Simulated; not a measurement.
# CuO (Tenorite) (C2/c): settings compared

The runs below take CuO (Tenorite) through relaxation of cell and atoms, single point, with PBE+D4, PBE.

All numbers are computed with an electronic-structure code; they aren't measurements. Logs are shortened: lines on timing, memory, paths and dates and some standing lists are left out, and cuts for length are marked.

## Step 1: The structure

It takes space group C2/c (No. 15, monoclinic). Conventional cell: a = 4.684 Å, b = 3.423 Å, c = 5.129 Å, α = 90.00°, β = 99.54°, γ = 90.00°. Cu (site symmetry -1) has 4 O at 1.95 to 1.96 Å as nearest neighbours. O (site symmetry 2) has 4 Cu at 1.95 to 1.96 Å as nearest neighbours.

## Step 2: Relaxation of cell and atoms, PBE+D4

input.yaml

```yaml
crystal:
  lattice:
    - [2.34185, -1.7113, 0.0]
    - [2.34185, 1.7113, 0.0]
    - [-0.8500274268, 0.0, 5.0578693947]
  atoms:
    - { symbol: Cu, position: [0.5, 0.0, 0.5] }
    - { symbol: Cu, position: [0.0, 0.5, 0.0] }
    - { symbol: O, position: [0.4184, 0.5816, 0.75] }
    - { symbol: O, position: [0.5816, 0.4184, 0.25] }
hamiltonian:
  xc: pbe
  pseudopotentials: { kind: paw }
  dispersion: d4
kpoints:
  mp_grid: { grid: [10, 10, 5] }
scf:
  occupations: { method: fermi_dirac, width: 0.05 }
output:
  forces: true
  stress: true
relax:
  f_tol: 0.01
  max_steps: 40
  cell: { stress_tol: 0.05 }
```

Potentials or basis: built-in PAW.

Run with:

```bash
> dft run input.yaml --threads 2 --pin off --max-ram 5120MiB --backend cpu --events-out ev --progress --plain --runs-dir out
```

Standard output:

```text
Warning: RAYON_NUM_THREADS=2 ignored (pool sized by the plan → 2); use --threads N
Engine: dft, x86_64-unknown-linux-gnu
Pseudopotentials: kind: paw
Pseudopotential: Cu, paw, valence charge 19, recommended cutoff 420 eV (normal), Cu.paw
Pseudopotential: O, paw, valence charge 6, recommended cutoff 420 eV (normal), O.paw
Functional definition: PBE
  parameter kappa = 0.804
  parameter beta = 0.06672455060314922
  exchange = pbe_x(kappa = kappa, mu = beta*pi^2/3)
  correlation = pbe_c(beta = beta)
Crystal: 4 atoms, lattice volume = 40.540 Å³
Basis set: ecut = 420 eV, 787 PW (Γ), exchange–correlation on 40×40×72 points (8 copies of the dense FFT grid, shifted against one another)
Bands: 30, of which v1, the nominal top of the filled ones, is band 25 counted from 1 (24 counted from 0)
Symmetry: 4 space group operations
Space group: C2/c (ITA 15), of the structure as read, at distance tolerance 3.4e-5 Å
k-points: 141 of 500
Non-local potential: Cu, projectors of the file, l = 0: 3, l = 1: 2, l = 2: 3, l = 3: 1
Non-local potential: O, projectors of the file, l = 0: 2, l = 1: 2, l = 2: 1
PAW form: soft (Blöchl's): semilocal exchange-correlation on the pseudo side does not see the compensation charge
PAW one-centre angular grid: Cu, 590 points (default); XC on 64 Gauss nodes
PAW one-centre angular grid: O, 110 points (default); XC on 64 Gauss nodes
Initial density: superposition of atomic densities (neutral atoms: chi_scale 0, normalization atom), corrected by the library's trained network
Initial wavefunctions: pseudopotential atomic-orbital guess
Functional: x = pbe(κ = 0.804, μ = 0.2195149727645171), c = pbe(β = 0.06672455060314922)
SCF iter   1: F=—  HF=-14383.628628 eV  |F-HF|=—  |Δ(HF+E_count)|=         —  Δρ=4.90e-3  dr2=2.38e-3  ethr=1.77e-3  ⟨swp⟩=5.8  Hψ=14729  notcnv=0
preconditioner: auto → Kerker (q_TF=auto, 2.825 Å⁻¹)  [metal: Δε(μ)=0.011 eV  Ē_g=11.257 eV  σ=0.050 eV  W_gap=0.06  n_scr=20 (ndim 8)  ℏωp=34.0 eV  f_vac=0.000  D(μ)=2.37/eV (n_scr^D=26)]
SCF iter   2: F=—  HF=-14383.628177 eV  |F-HF|=—  |Δ(HF+E_count)|=   4.51e-4  Δρ=2.41e-3  dr2=7.19e-4  ethr=4.76e-6  ⟨swp⟩=2.0  Hψ=7716  notcnv=0
SCF iter   3: F=—  HF=-14383.628033 eV  |F-HF|=—  |Δ(HF+E_count)|=   1.44e-4  Δρ=3.89e-4  dr2=4.81e-5  ethr=1.44e-6  ⟨swp⟩=2.9  Hψ=6429  notcnv=0
SCF iter   4: F=—  HF=-14383.628048 eV  |F-HF|=—  |Δ(HF+E_count)|=   1.54e-5  Δρ=1.37e-4  dr2=6.53e-6  ethr=9.62e-8  ⟨swp⟩=2.0  Hψ=6657  notcnv=0
SCF iter   5: F=—  HF=-14383.628049 eV  |F-HF|=—  |Δ(HF+E_count)|=   1.04e-6  Δρ=6.30e-5  dr2=9.69e-7  ethr=1.31e-8  ⟨swp⟩=2.7  Hψ=7202  notcnv=0
SCF iter   6: F=—  HF=-14383.628049 eV  |F-HF|=—  |Δ(HF+E_count)|=   1.19e-7  Δρ=3.72e-5  dr2=3.70e-7  ethr=1.94e-9  ⟨swp⟩=2.0  Hψ=7644  notcnv=0
SCF iter   7: F=-14383.628049 eV  HF=-14383.628049 eV  |F-HF|=9.39e-9  |Δ(HF+E_count)|=   9.44e-8  Δρ=8.03e-6  dr2=2.45e-8  ethr=2.00e-10  ⟨swp⟩=2.8  Hψ=15744  notcnv=0
SCF 1 converged in 7 iterations: F = -14383.628049 eV  dr2 = 2.45e-8
relax step   1: F+E_penalty+E_count = -14383.62804934 eV  Δ(F+E_penalty+E_count) = +0.000e0 eV  max|allowed force component| = 2.607e-1 eV/Å  Δτ_max = 0.0000 Å  P = +1.338 GPa  Ω = 40.540 Å³  (7 SCF iters, dr2 threshold 1.00e-7 eV, accepted)
Crystal: 4 atoms, lattice volume = 41.115 Å³
Basis set: ecut = 420 eV, 803 PW (Γ), exchange–correlation on 40×40×72 points (8 copies of the dense FFT grid, shifted against one another)
Initial density: handed on by an earlier stage of this run
Initial wavefunctions: those handed on with the density
iter 1 solved again at ethr=2.02e-6 eV; its pass at ethr=3.10e-3 eV (dr2=1.01e-3 eV) is discarded
SCF iter   1: F=—  HF=-14383.644063 eV  |F-HF|=—  |Δ(HF+E_count)|=         —  Δρ=2.90e-3  dr2=1.05e-3  ethr=2.02e-6  ⟨swp⟩=2.2  Hψ=22680  notcnv=0
preconditioner: auto → Kerker (q_TF=auto, 2.819 Å⁻¹)  [metal: Δε(μ)=0.005 eV  Ē_g=11.187 eV  σ=0.050 eV  W_gap=0.02  n_scr=20 (ndim 8)  ℏωp=33.8 eV  f_vac=0.002  D(μ)=2.41/eV (n_scr^D=26)]
[... 233 lines left out ...]
SCF iter   4: F=—  HF=-14383.746725 eV  |F-HF|=—  |Δ(HF+E_count)|=  6.18e-11  Δρ=9.01e-7  dr2=1.87e-10  ethr=1.00e-12  ⟨swp⟩=4.3  Hψ=15594  notcnv=0
SCF iter   5: F=-14383.746725 eV  HF=-14383.746725 eV  |F-HF|=7.28e-12  |Δ(HF+E_count)|=  6.00e-11  Δρ=1.85e-7  dr2=8.50e-12  ethr=1.00e-12  ⟨swp⟩=3.0  Hψ=15717  notcnv=0
SCF 22 converged in 5 iterations: F = -14383.746725 eV  dr2 = 8.50e-12
relax step  22: F+E_penalty+E_count = -14383.74672530 eV  Δ(F+E_penalty+E_count) = -4.808e-5 eV  max|allowed force component| = 5.272e-4 eV/Å  Δτ_max = 0.0000 Å  P = +0.007 GPa  Ω = 43.600 Å³  stress off target by 4.46e-2 GPa  SCF on the basis re-selected at this cell (its energy is not comparable with the rows above)  (5 SCF iters)
basis re-selected at this cell: Δ(F+E_penalty+E_count) = -4.808e-5 eV, ΔP = +0.002 GPa vs the last step (what re-selecting the basis moved, of the pressure what is left beyond the Pulay correction that the steps carried, after the strain that the cell walked since its last selection, with what the two solves' SCF thresholds leave and, on support functions, any second-order correction that the steps lacked; it is no measure of the basis error at this ecutwfc). This SCF's stress stands 4.46e-2 GPa from its target on what of the cell is left free (relax.cell.stress_tol is 5.00e-2 GPa) and its largest allowed force component is 5.27e-4 eV/Å (relax.f_tol is 1.00e-2 eV/Å): within both
SCF converged after 5 iterations
Free energy (F): -14383.746725 eV
Harris-Foulkes:  -14383.746725 eV  (|F-HF|=7.28e-12)
Internal energy: -14383.725822 eV  (E = F + TS)
E sigma→0 (E₀):  -14383.736274 eV
Entropy (-TS):   -0.020903 eV (-5.226 meV/atom)
Fermi energy:    11.161465 eV
--- Per-component energies (eV) ---
  E_band       = -915.205350
  E_kinetic    = 942.443152
  E_local      = -10094.426420  (includes V_loc(G=0)·N_el)
  E_nonlocal   = 875.671356
  E_hartree    = 4371.128812
  E_xc         = -323.842802
  E_vxc        = -415.683319  (∫ρ·V_xc dr)
  E_paw        = -3636.934608  (= ΣΔE_a)
  E_vpaw       = -965.473009  (= ΣTr[D̂ρ^β])
  E_aug_tail   = 0.005624  (compensation charges beyond the density's cutoff)
  E_ewald      = -6516.582335
  E_disp       = -1.188601  (pairwise vdW)
  E_smearing   = -0.020903  (= −TS)
  E_closure    = -0.000000  (closes the sum)
  Σ components = -14383.746725   (vs F -14383.746725, Δ=0.00e0)
--- Forces (eV/Å), atoms counted from 1 ---
  atom   1  Cu    -0.00000000     0.00000000    -0.00000000
  atom   2  Cu     0.00000000     0.00000000    -0.00000000
  atom   3  O     -0.00000000     0.00052718     0.00000000
  atom   4  O      0.00000000    -0.00052718    -0.00000000
  max |Σ_I F_I| component: 2.78e-28 eV/Å
--- Stress (GPa, compression-positive) ---
       -0.028787      -0.000000       0.003393
       -0.000000       0.044632      -0.000000
        0.003393      -0.000000       0.005395
  P = ⅓ Tr σ = 0.0071 GPa (0.071 kbar)
--- Relaxed structure (17 steps of the walk, 17 accepted, 5 SCFs on fresh bases) ---
  F+E_penalty+E_count = -14383.74672530 eV   max|allowed force component| = 5.272e-4 eV/Å   (the final SCF, on the basis selected at the relaxed cell)
  cell:  # Å, volume = 43.5996 Å³
    - [2.0602023838872023, -2.053024895698789, 0.16072863272805252]
    - [2.0602023838872023, 2.053024895698789, 0.16072863272805252]
    - [-0.40065934997359814, 1.441414045051721e-17, 5.122784912261815]
  atoms:
    - { symbol: Cu, position: [0.5000000000000001, -7.632783294297951e-17, 0.5000000000000001] }
    - { symbol: Cu, position: [-7.806255641895632e-17, 0.5, 3.469446951953614e-18] }
    - { symbol: O, position: [0.4999714035474161, 0.500028596452584, 0.7500000000000001] }
    - { symbol: O, position: [0.5000285964525839, 0.499971403547416, 0.25000000000000006] }
```

Run time: 5.6 min. Hardware: 2 threads of Intel Xeon at 2.50GHz (Skylake/Cascade Lake), shared host; peak memory 0.46 GiB.

Results:

```yaml
Free_energy: -14383.7467 eV
Relaxed_volume: 10.90 Å³/atom
Relaxed_cell: a = 2.913 Å, b = 2.913 Å, c = 5.138 Å, α = 90.01°, β = 90.01°, γ = 89.63°
Space_group_after_relaxing_to_0.05_Å: P4_2/mmc (No. 131)
Energy_gained_by_relaxing: 29.7 meV/atom
Ionic_steps: 22
Pressure_after_relaxing: 0.0 GPa
```

The path:
| step | energy change (eV) | largest force (eV/Å) | volume (Å³) |
| --- | --- | --- | --- |
| 1 | 0.0000 | 0.2607 | 40.54 |
| 2 | -0.0160 | 0.2314 | 41.11 |
| 3 | -0.0441 | 0.0378 | 41.93 |
| 4 | -0.0487 | 0.0104 | 42.65 |
| 5 | -0.0561 | 0.0001 | 42.47 |
| 6 | -0.0559 | 0.0005 | 42.53 |
| 7 | -0.0849 | 0.0011 | 42.53 |
| 8 | -0.0966 | 0.0123 | 42.96 |
| 9 | -0.0984 | 0.0394 | 43.50 |
| 10 | -0.1001 | 0.0014 | 43.33 |
| 11 | -0.1000 | 0.0003 | 43.35 |
| 12 | -0.1114 | 0.0019 | 43.35 |
| 13 | -0.1147 | 0.0018 | 43.50 |
| 14 | -0.1149 | 0.0001 | 43.55 |
| 15 | -0.1150 | 0.0005 | 43.55 |
| 16 | -0.1149 | 0.0000 | 43.55 |
| 17 | -0.1175 | 0.0005 | 43.55 |
| 18 | -0.1180 | 0.0002 | 43.59 |
| 19 | -0.1180 | 0.0000 | 43.59 |
| 20 | -0.1185 | 0.0002 | 43.59 |
| 21 | -0.1186 | 0.0005 | 43.60 |
| 22 | -0.1187 | 0.0005 | 43.60 |

Final structure:
```yaml
crystal:
  lattice:
    - [2.06020, -2.05302, 0.16073]
    - [2.06020, 2.05302, 0.16073]
    - [-0.40066, 0.00000, 5.12278]
  atoms:
    - { symbol: Cu, position: [0.50000, 0.00000, 0.50000] }
    - { symbol: Cu, position: [0.00000, 0.50000, 0.00000] }
    - { symbol: O, position: [0.49997, 0.50003, 0.75000] }
    - { symbol: O, position: [0.50003, 0.49997, 0.25000] }
```

Caveat: the plane-wave basis is chosen anew once the cell has moved, so the energies of steps on either side of that aren't comparable; the pressure holds a Pulay correction of +0.7 GPa for the finite cutoff; the run has no spin polarisation. Zero-point motion and thermal expansion aren't in these numbers.

## Step 3: Single point, PBE

input.yaml, as its differences from that of step 2:

```diff
@@ -13,5 +13,4 @@
   pseudopotentials: { kind: paw }
-  dispersion: d4
 kpoints:
-  mp_grid: { grid: [10, 10, 5] }
+  mp_grid: { grid: [13, 13, 7] }
 scf:
@@ -21,5 +20,2 @@
   stress: true
-relax:
-  f_tol: 0.01
-  max_steps: 40
-  cell: { stress_tol: 0.05 }
+  eigenvalues: true
```

Potentials or basis: built-in PAW.

Run with:

```bash
> dft run input.yaml --threads 2 --pin off --max-ram 5120MiB --backend cpu --events-out ev --progress --plain --runs-dir out
```

Run time: 27 s. Hardware: 2 threads of Intel Xeon at 2.50GHz (Skylake/Cascade Lake), shared host; peak memory 0.56 GiB.

It converged, with:

```
Free energy            : -14382.3612 eV
Pressure               : 5.7 GPa
Largest force          : 0.268 eV/Å
Band gap on the k mesh : none (metal or under the smearing width)
```

Forces in eV/Å, atoms in the order of the input:
```
Cu   0.000  0.000  0.000
Cu   0.000  0.000  0.000
O    0.000 -0.268  0.000
O    0.000  0.268  0.000
```

Stress tensor (GPa, compression positive):
```
 5.45  0.00 -1.12
 0.00  6.95  0.00
-1.12  0.00  4.79
```

Levels at points of the mesh, in eV from the Fermi level:
| k point | band 21 | band 22 | band 23 | band 24 | band 25 | band 26 | band 27 | band 28 | band 29 | band 30 |
| --- | --- | --- | --- | --- | --- | --- | --- | --- | --- | --- |
| (0.00, 0.00, 0.00) | -2.39 | -2.23 | -2.17 | -1.67 | 0.20 | 0.93 | 1.68 | 5.99 | 8.12 | 13.31 |

Caveat: the pressure holds a Pulay correction of +0.7 GPa for the finite cutoff; the run has no spin polarisation; semilocal functionals often make such compounds metallic where correlation or magnetic order opens a gap, which also shifts bond lengths. With open d or f shells a metallic result of PBE can be an artefact of self-interaction; +U or a hybrid may open a gap.
